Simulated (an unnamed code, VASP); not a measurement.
# LiBr in VASP and in the unnamed code

```
Li Br
1.0
     4.13987    0.00000    0.00000
    -2.06994    3.58523    0.00000
     0.00000    0.00000    6.69329
Li Br
2 2
Direct
  0.66667 0.33333 0.87688
  0.33333 0.66667 0.37688
  0.66667 0.33333 0.49812
  0.33333 0.66667 0.99812
```

The cell comes from a database or a generator and needn't be the stable form of this composition.

Alike in both runs: task single point; functional PBE; k mesh 6 × 6 × 4; occupations gaussian, width 0.1 eV; no spin polarisation.

|  | VASP | unnamed code |
| --- | --- | --- |
| version | VASP 6.6.1 | unnamed code |
| potentials or method | VASP PAW PBE potentials, release 64 (Li_sv, Br) | scalar-relativistic, plane waves, PAW |
| plane-wave cutoff (eV) | 520 | 420 |
| valence electrons in the cell | 20 | 20 |

```csv
,VASP,unnamed code,unnamed code less VASP
gap on the k mesh at the Fermi level (eV),5.01,5.01,-0.005
least direct gap on the mesh (eV),5.01,5.01,-0.005
```

With one functional, cell and mesh, what is left measures potentials, basis and numerics.

 A k mesh can miss the band edges.

Run times:

- unnamed code: 0.99 s of wall time on 2 threads of an Intel Xeon Platinum 8559C (Emerald Rapids), started by `dft run input.yaml --threads 2 --pin off --max-ram 5120MiB --backend cpu --events-out ev --progress --plain --runs-dir out`.

Each time is that of a single run on a host shared with other jobs, which can slow it. A time includes anything else that the run computed. The unnamed code was a development build.
